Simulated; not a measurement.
CaHg: strain energy, fitted

CaHg, Pm-3m, a = 3.800 Å. The structure is a Materials Project entry; whether it is the stable form wasn't checked. The program: PBE, PAW, 420 eV, Γ-centred 12×12×12 mesh on 2 atoms, Gaussian smearing 0.10 eV; no spin polarisation. Series: biaxial strain in the a-b plane, c and atoms relaxed; x is the strain in per cent. y is the free energy over the unstrained cell, V0 = 27.425 Å³/atom.

| x (%) | y (meV/atom) |
| --- | --- |
| -6.0 | 30.81 |
| -4.0 | ? |
| -2.0 | 2.66 |
| 0.0 | 0.00 |
| 2.0 | 2.84 |
| 4.0 | 13.74 |
| 6.0 | 32.67 |

Problem. Fit y = c2 x² + c3 x³ to the other rows, turn c2 into a modulus, and predict the missing energy.

Solution. Least squares on the rows shown. y = 0.87607 x² + 0.0039521 x³. In eV per unit strain² c2 is 8.761; M is the biaxial modulus (E = M V0 ε²): 8.761 × 160.2 / (27.425) = 51 GPa. With a term in x⁴ added, the coefficient of x² becomes 0.7723, 12 % less, which shows how far this figure hangs on the form. At x = -4.0 the fit asked for gives 13.76 meV/atom. The run gave 12.57 meV/atom, so the fit is 1.19 meV/atom too high, 3.6 % of the span of the series, against an rms of 0.55 meV/atom on the fitted rows. With a term in x⁴ added, a fit to the same known rows predicts 12.85 meV/atom, so most of the miss is curvature that the known rows already hold.

Spin–orbit coupling is left out, which can shift energies with elements as heavy as these.

Wall-clock times with 2 atoms in the input, where recorded: PBE single point, 4.4 s; PBE cell relaxation (6 runs), 33 to 42 s each. They ran on one thread (processor not recorded). The times give a sense of scale, and aren't a controlled comparison. The program was a development build.
